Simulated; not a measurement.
The cell comes from COD entry 2310706, which wasn't checked; take it as a given geometry.

MnF3: DFT, PBEsol, all-electron LAPW, scalar-relativistic.

Command: `dft run input.yaml --threads 4 --pin off --max-ram 16384MiB --backend cpu --events-out ev --progress --plain --runs-dir out` The run took 3.2 min on 4 threads of Intel(R) Xeon(R) 6975P-C (Granite Rapids), with other jobs on the host, peak memory 3.8 GiB.

```yaml
crystal:
  lattice:
    - [4.452, -2.5185, 0.0]
    - [4.452, 2.5185, 0.0]
    - [-3.1822884822, 0.0, 4.4775418357]
  atoms:
    - { symbol: Mn, position: [0.0, 0.5, 0.5], spin: 4.0 }
    - { symbol: Mn, position: [0.5, 0.0, 0.0], spin: 4.0 }
    - { symbol: F, position: [0.84, 0.768, 0.232] }
    - { symbol: F, position: [0.232, 0.16, 0.268] }
    - { symbol: F, position: [0.16, 0.232, 0.768] }
    - { symbol: F, position: [0.768, 0.84, 0.732] }
    - { symbol: F, position: [0.633, 0.367, 0.25] }
    - { symbol: F, position: [0.367, 0.633, 0.75] }
magnetization:
  spin_polarized: true
kpoints:
  mp_grid: { grid: [8, 8, 7] }
  band_path:
    path:
      - [0.0, 0.0, 0.0]
      - [-0.3704166353, 0.3704166353, 0.0]
      - [-0.6295833647, -0.3704166353, 0.0]
      - [-0.5, -0.5, 0.0]
      - [0.0, 0.0, 0.0]
      - [-0.5, -0.5, 0.5]
      - [-0.7426563872, -0.2573436128, 0.5]
      - [-0.2573436128, 0.2573436128, 0.5]
      - [0.0, 0.0, 0.5]
    npoints: 14
scf:
  occupations: { method: fermi_dirac, width: 0.05 }
hamiltonian:
  xc: pbesol
  pseudopotentials: { kind: all_electron, lapw: { basis_error: 0.001 } }
output:
  forces: true
  stress: true
  eigenvalues: true
  populations: true
  dos: { projected: true, de: 0.2, e_range: [-14, 8] }
```

Output:

```
Mn: projections on atomic orbitals take those of the free atom 1s2 2s2 2p6 3s2 3p6 3d5 4s2, of charge +0.00 (hamiltonian.pseudopotentials.projection_atoms)
F: projections on atomic orbitals take those of the free atom 1s2 2s2 2p5, of charge +0.00 (hamiltonian.pseudopotentials.projection_atoms)
LAPW: plane waves up to 11.729 Å⁻¹, error target 1.0e-3 eV per atom; small_component_spin mean_spin; F in spheres of 0.824 Å, 9 of its electrons in bands, Dirac shells []; Mn in spheres of 0.970 Å, 23 of its electrons in bands, Dirac shells []
Engine: dft
Pseudopotentials: kind: all_electron
Pseudopotential: Mn, LAPW, valence charge 23, Koelling and Harmon's equation, gaussian nucleus
Pseudopotential: F, LAPW, valence charge 9, Koelling and Harmon's equation, gaussian nucleus
Functional definition: PBEsol
  exchange = pbesol_x
  correlation = pbesol_c
Crystal: 8 atoms, lattice volume = 100.408 Å³
Basis set: ecut = 524.1239328936887 eV, 2745 PW (Γ), FFT grids on a1−a2, a2, a1+a3, exchange–correlation at level 2
Bands: 65, of which v1, the nominal top of the filled ones, is band 50 counted from 1 (49 counted from 0)
Symmetry: 4 space group operations
Space group: C2/c (ITA 15), of the structure as read, at distance tolerance 4.6e-5 Å
Magnetic group: BNS 15.85 (UNI 92), of the structure as read, at distance tolerance 4.6e-5 Å
k-points: 129 of 448
Non-local potential: Mn, projectors of the file, none
Non-local potential: F, projectors of the file, none
Initial density: superposition of atomic densities (chi_scale 0.1, normalization cell, long waves kept (reshape's long-wave potential 0.04 eV rms))
Starting moments: Σ|m| = 8 μB on 2 of 8 sites
Initial wavefunctions: plane waves of lowest kinetic energy (no species holds an atomic orbital)
Functional: x = pbesol(κ = 0.804, μ = 0.12345679012345678), c = pbesol(β = 0.046)
iter 1 solved again at ethr=5.89e-3 eV; its pass at ethr=1.00e-1 eV (dr2=5.89e0 eV) is discarded
SCF iter   1: F=—  HF=-79265.803224 eV  |F-HF|=—  |Δ(HF+E_count)|=         —  Δρ=3.99e-2 (↑3.88e-2 ↓3.99e-2)  dr2=5.89e0  dr2_m=9.59e-2  M=8.000 μB ∫|m|=8.110 μB  β_m=0.30  ethr=5.89e-3  ⟨swp⟩=2.0  Hψ=107190  notcnv=0
Mixer restart at iter 1: flushing history
preconditioner: auto → none  [metal: Δε(μ)=0.008 eV  Ē_g=17.142 eV  σ=0.050 eV  W_gap=0.04  n_scr=30 (ndim 8)  ℏωp=27.7 eV  f_vac=0.214  D(μ)=0.78/eV (n_scr^D=0)  sad-step TF]
SCF iter   2: F=—  HF=-79263.802928 eV  |F-HF|=—  |Δ(HF+E_count)|=    2.00e0  Δρ=2.08e-2 (↑2.08e-2 ↓2.03e-2)  dr2=1.55e0  dr2_m=5.66e-2  M=8.000 μB ∫|m|=8.121 μB  β_m=0.38  ethr=5.89e-3  ⟨swp⟩=2.0  Hψ=49279  notcnv=0
SCF iter   3: F=—  HF=-79263.588315 eV  |F-HF|=—  |Δ(HF+E_count)|=   2.15e-1  Δρ=8.73e-3 (↑8.73e-3 ↓7.52e-3)  dr2=1.85e-1  dr2_m=1.87e-2  M=8.000 μB ∫|m|=8.115 μB  β_m=0.61  ethr=1.55e-3  ⟨swp⟩=2.0  Hψ=51346  notcnv=0  defer=2
iter 4 solved again at ethr=4.86e-6 eV; its pass at ethr=1.85e-4 eV (dr2=4.86e-3 eV) is discarded
SCF iter   4: F=—  HF=-79263.658926 eV  |F-HF|=—  |Δ(HF+E_count)|=         —  Δρ=1.92e-3 (↑1.92e-3 ↓1.18e-3)  dr2=4.86e-3  dr2_m=1.20e-3  M=8.000 μB ∫|m|=8.107 μB  β_m=0.62  ethr=4.86e-6  ⟨swp⟩=2.0  Hψ=84307  notcnv=0
the basis was enlarged: its passes take 29.8 MiB over the memory plan, 4 of 4 planned eigensolver slots
SCF iter   5: F=—  HF=-79263.664301 eV  |F-HF|=—  |Δ(HF+E_count)|=   5.38e-3  Δρ=6.76e-4 (↑6.76e-4 ↓4.52e-4)  dr2=6.48e-4  dr2_m=1.61e-4  M=8.000 μB ∫|m|=8.103 μB  β_m=0.63  ethr=4.86e-6  ⟨swp⟩=3.0  Hψ=55114  notcnv=0
SCF iter   6: F=—  HF=-79263.664687 eV  |F-HF|=—  |Δ(HF+E_count)|=   3.85e-4  Δρ=4.31e-4 (↑4.02e-4 ↓4.31e-4)  dr2=6.52e-4  dr2_m=3.08e-5  M=8.000 μB ∫|m|=8.101 μB  β_m=0.51  ethr=6.48e-7  ⟨swp⟩=3.0  Hψ=52708  notcnv=0
SCF iter   7: F=—  HF=-79263.664335 eV  |F-HF|=—  |Δ(HF+E_count)|=   3.52e-4  Δρ=1.90e-4 (↑7.43e-5 ↓1.90e-4)  dr2=4.68e-5  dr2_m=8.58e-6  M=8.000 μB ∫|m|=8.101 μB  β_m=0.65  ethr=6.48e-7  ⟨swp⟩=2.5  Hψ=47688  notcnv=0
SCF iter   8: F=—  HF=-79263.664343 eV  |F-HF|=—  |Δ(HF+E_count)|=   8.54e-6  Δρ=4.35e-5 (↑4.35e-5 ↓2.92e-5)  dr2=5.22e-6  dr2_m=2.55e-7  M=8.000 μB ∫|m|=8.100 μB  β_m=0.73  ethr=4.68e-8  ⟨swp⟩=2.5  Hψ=48465  notcnv=0
SCF iter   9: F=—  HF=-79263.664344 eV  |F-HF|=—  |Δ(HF+E_count)|=   6.16e-7  Δρ=5.39e-6 (↑5.39e-6 ↓4.91e-6)  dr2=1.80e-8  dr2_m=1.91e-8  M=8.000 μB ∫|m|=8.100 μB  β_m=0.81  ethr=5.22e-9  ⟨swp⟩=2.5  Hψ=48560  notcnv=0
SCF iter  10: F=-79263.664344 eV  HF=-79263.664344 eV  |F-HF|=2.92e-9  |Δ(HF+E_count)|=   5.91e-8  Δρ=9.89e-7 (↑8.66e-7 ↓9.89e-7)  dr2=1.59e-9  dr2_m=3.63e-10  M=8.000 μB ∫|m|=8.100 μB  ethr=3.45e-11 (applied; sched 1.80e-11)  ⟨swp⟩=3.0  Hψ=52274  notcnv=0
SCF 1 converged in 10 iterations: F = -79263.664344 eV  dr2 = 1.59e-9
NSCF: frozen V_eff on 113 k-points
SCF converged after 10 iterations
Magnetization: 8.0000 μB (54.0000 up, 46.0000 down)
Absolute magnetization: 8.0996 μB (∫|ρ↑−ρ↓|)
Spin contamination: 0.0424 ħ² per cell (⟨S²⟩ above its minimum at these occupations)
Per-site moments (μB) at R_I (Å): [(3.444126804111894, 0.9702291341011651), (3.444126804111894, 0.9702291341011651), (0.07581671727785899, 0.8243888737963774), (0.07581671727785899, 0.8243888737963774), (0.07581671727785899, 0.8243888737963774), (0.07581671727785899, 0.8243888737963774), (0.05383359023399681, 0.8243888737963774), (0.05383359023399681, 0.8243888737963774)]
Free energy (F): -79263.664344 eV
Harris-Foulkes:  -79263.664344 eV  (|F-HF|=2.92e-9)
Internal energy: -79263.660509 eV  (E = F + TS)
E sigma→0 (E₀):  -79263.662426 eV
Entropy (-TS):   -0.003835 eV (-0.479 meV/atom)
Fermi energy:    4.916482 eV
--- Per-component energies (eV) ---
  E_band       = -19155.780032
  E_kinetic    = 80039.720398
  E_xc         = -4433.607899
  E_electrostatic = -154869.773008  (all electrons and nuclei)
  E_smearing   = -0.003835  (= −TS)
  E_closure    = 0.000000  (closes the sum)
  E_atoms      = -79212.619589  (free atoms, spherical and without spin; not in F)
  Σ components = -79263.664344   (vs F -79263.664344, Δ=0.00e0)
  Basis errors (estimates in eV, not in F): energy 5.4e-4 per atom: plane waves 5.1e-4 (3.0e-4 summed), levels above the bands 9.1e-121, relativity 9.4e-8, radial functions 3.5e-5, core shells 4.4e-10; eigenvalues (radial functions only) 4.3e-6; not estimated: angular momenta, meshes, grids; target (lapw.basis_error) 1.0e-3; muffin-tin radii F 0.824 Å, Mn 0.970 Å
--- Forces (eV/Å), atoms counted from 1 ---
  atom   1  Mn    -0.00000000     0.00000000    -0.00000000
  atom   2  Mn    -0.00000000     0.00000000    -0.00000000
  atom   3  F     -0.18958137    -0.46448961     0.41772116
  atom   4  F      0.18958137    -0.46448961    -0.41772116
  atom   5  F      0.18958137     0.46448961    -0.41772116
  atom   6  F     -0.18958137     0.46448961     0.41772116
  atom   7  F     -0.00000000    -0.08801591    -0.00000000
  atom   8  F      0.00000000     0.08801591     0.00000000
  max |Σ_I F_I| component: 0.00e0 eV/Å
--- Stress (GPa, compression-positive) ---
       -0.619539      -0.000000       0.048576
       -0.000000       3.654014      -0.000000
        0.048576      -0.000000       1.758955
  P = ⅓ Tr σ = 1.5978 GPa (15.978 kbar)
--- Band table (eV; the first three rows and the last of 258) ---
  k-point 0 ↑: bands = ["-732.9724", "-732.9724", "-648.0321", "-648.0321", "-647.8584", "-647.8584", "-647.8584", "-647.8584", "-619.4616", "-619.4616", "-619.3574", "-619.3574", "-619.2459", "-619.2459", "-76.8935", "-76.8927", "-45.8871", "-45.8858", "-45.7609", "-45.7486", "-45.5726", "-45.5699", "-19.1114", "-18.3867", "-18.3523", "-18.3469", "-18.1889", "-18.1544", "-2.9196", "-2.6242", "-2.5242", "-1.7514", "-1.6672", "-1.5167", "-1.3796", "-1.3495", "-1.0158", "0.4729", "0.4991", "0.8911", "0.9082", "1.0091", "1.0789", "1.1040", "1.1820", "1.2204", "2.2033", "2.3598", "2.6013", "3.0342", "3.0551", "3.5898", "4.0742", "4.1263", "6.3617", "6.5415", "9.7706", "15.2423", "16.2043", "16.6314", "16.6463", "17.6249", "17.8545", "18.0098", "18.1946"]
  k-point 1 ↑: bands = ["-732.9724", "-732.9724", "-648.0321", "-648.0321", "-647.8584", "-647.8584", "-647.8584", "-647.8584", "-619.4616", "-619.4616", "-619.3574", "-619.3574", "-619.2459", "-619.2459", "-76.8935", "-76.8928", "-45.8870", "-45.8858", "-45.7603", "-45.7492", "-45.5725", "-45.5701", "-19.0753", "-18.3969", "-18.3819", "-18.3302", "-18.2024", "-18.1607", "-2.8258", "-2.5763", "-2.4895", "-1.6784", "-1.6291", "-1.4541", "-1.4486", "-1.3637", "-1.0832", "0.3967", "0.4811", "0.5971", "0.7794", "0.9699", "1.0066", "1.0413", "1.1688", "1.2362", "2.3634", "2.5014", "2.7190", "3.1240", "3.1468", "3.5475", "4.0859", "4.1303", "6.2611", "6.4287", "10.0186", "14.8206", "16.2443", "16.6490", "16.6723", "17.3979", "17.9880", "18.2025", "18.4279"]
  k-point 2 ↑: bands = ["-732.9724", "-732.9724", "-648.0321", "-648.0321", "-647.8584", "-647.8584", "-647.8584", "-647.8584", "-619.4616", "-619.4616", "-619.3574", "-619.3574", "-619.2459", "-619.2459", "-76.8934", "-76.8929", "-45.8868", "-45.8860", "-45.7586", "-45.7509", "-45.5722", "-45.5705", "-18.9729", "-18.4986", "-18.3685", "-18.3235", "-18.2214", "-18.1779", "-2.5784", "-2.4505", "-2.4030", "-1.6608", "-1.5527", "-1.4616", "-1.3713", "-1.2495", "-1.2127", "0.0409", "0.0779", "0.2419", "0.6102", "0.8268", "0.9887", "1.0212", "1.1632", "1.2295", "2.6582", "2.7907", "2.9309", "3.2594", "3.3094", "3.4335", "4.1737", "4.2048", "5.9998", "6.1332", "10.6990", "13.8699", "16.4770", "16.7255", "16.7940", "17.1346", "17.7792", "17.8981", "18.5030"]
  k-point 128 ↓: bands = ["-731.1799", "-731.1799", "-647.9763", "-647.9763", "-647.7803", "-647.7803", "-647.7803", "-647.7803", "-618.2129", "-618.2129", "-617.9986", "-617.9986", "-617.7468", "-617.7468", "-72.7564", "-72.7564", "-42.2036", "-42.2031", "-41.7111", "-41.7064", "-41.1693", "-41.1685", "-18.5806", "-18.5639", "-18.2338", "-18.2067", "-18.0065", "-17.9970", "-1.9126", "-1.9091", "-1.6251", "-1.4705", "-1.1627", "-1.1503", "-0.3769", "-0.2617", "-0.1788", "-0.0471", "0.0541", "0.2826", "1.1408", "1.1559", "1.2332", "1.2959", "1.3899", "1.4477", "6.5506", "6.6162", "6.6691", "6.6888", "6.6895", "6.8116", "7.5834", "7.8491", "7.9081", "8.2066", "12.7129", "13.0274", "16.7435", "16.7842", "16.8182", "17.6966", "17.8479", "18.1025", "19.0417"]
--- Löwdin populations: 8 sites ---
  site symbol       q [e]    m [muB]
     0     Mn     23.3551     3.7079
     1     Mn     23.3551     3.7079
     2      F      9.5086     0.0932
     3      F      9.5086     0.0932
     4      F      9.5086     0.0932
     5      F      9.5086     0.0932
     6      F      9.5110     0.0720
     7      F      9.5110     0.0720
  spilling = 0.002243 (of n_electrons = 104.000000)
```

populations.tsv:

```
# site	symbol	l	j	q_up	q_dn
# orbitals = lowdin
# n_electrons = 104.000000
# spilling = 0.002243
# projection_atom_Mn: 1s2 2s2 2p6 3s2 3p6 3d5 4s2
# projection_atom_F: 1s2 2s2 2p5
0	Mn	0_1S	-	0.999998	0.999998
0	Mn	0_2S	-	0.999882	0.999894
0	Mn	0_3S	-	0.996224	0.996705
0	Mn	0_4S	-	0.200146	0.176432
0	Mn	1_2P	-	2.999992	2.999998
0	Mn	1_3P	-	2.999144	2.999025
0	Mn	2_3D	-	4.336104	0.651527
1	Mn	0_1S	-	0.999998	0.999998
1	Mn	0_2S	-	0.999882	0.999894
1	Mn	0_3S	-	0.996224	0.996705
1	Mn	0_4S	-	0.200146	0.176432
1	Mn	1_2P	-	2.999992	2.999998
1	Mn	1_3P	-	2.999144	2.999025
1	Mn	2_3D	-	4.336104	0.651527
2	F	0_1S	-	0.999726	0.999666
2	F	0_2S	-	0.962268	0.951078
2	F	1_2P	-	2.838931	2.756973
3	F	0_1S	-	0.999726	0.999666
3	F	0_2S	-	0.962268	0.951078
3	F	1_2P	-	2.838931	2.756973
4	F	0_1S	-	0.999726	0.999666
4	F	0_2S	-	0.962268	0.951078
4	F	1_2P	-	2.838931	2.756973
5	F	0_1S	-	0.999726	0.999666
5	F	0_2S	-	0.962268	0.951078
5	F	1_2P	-	2.838931	2.756973
6	F	0_1S	-	0.999715	0.999665
6	F	0_2S	-	0.958519	0.950034
6	F	1_2P	-	2.833284	2.769812
7	F	0_1S	-	0.999715	0.999665
7	F	0_2S	-	0.958519	0.950034
7	F	1_2P	-	2.833284	2.769812
```

Semilocal functionals without U often leave such compounds metallic or with too small a gap, and the real magnetic order may differ.

Other magnetic orders may lie lower; this is the state that the run reached.
